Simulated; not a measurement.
SrC2:

```
Sr C
1.0
    -2.05715    2.05715    3.38300
     2.05715   -2.05715    3.38300
     2.05715    2.05715   -3.38300
Sr C
1 2
Direct
  0.00000 0.00000 0.00000
  0.58800 0.58800 0.00000
  0.41200 0.41200 0.00000
```

Base run:

| Quantity | Value |
| --- | --- |
| Program | unnamed code |
| Functional | PBE |
| Potentials or basis | built-in PAW |
| Cutoff | 420 eV (not typed: the program's choice for these potentials) |
| k mesh | 9 × 9 × 9 |
| Occupations | fermi-dirac, width 0.05 eV |
| Spin | no spin polarisation |

Its results: band gap on the k mesh 1.97 eV, indirect (least direct gap 2.72 eV); pressure 7.0 GPa; largest force 6.554 eV/Å.

Problem. The run is repeated on the same cell with these changes: functional from PBE to PBEsol. What comes out?

Solution. Band gap on the k mesh 1.85 eV, indirect (least direct gap 2.62 eV); pressure 5.0 GPa; largest force 6.619 eV/Å.

PBEsol binds more tightly than PBE, so the same cell stands under less pressure.

Caveats: the k mesh misses the band edges, so the gap on the mesh is wider than the one along the path; forces of over 1 eV/Å show positions far from the minimum, so gaps and moduli don't describe the material at rest; the PAW data sets come from PBE, with cores solved anew for the run's functional, which leaves a small shift of forces and pressure (some runs).

Wall-clock times with 3 atoms in the input: PBEsol band structure, 4 s; PBE band structure, 4 s. They ran on 2 threads of Arm Neoverse V1. Launch command: `dft run input.yaml --threads 2 --pin off --max-ram 5632MiB --backend cpu --events-out ev --progress --plain --runs-dir out`. The times give a sense of scale, and aren't a controlled comparison. The hosts were shared, so the times are rough. The program was a development build.
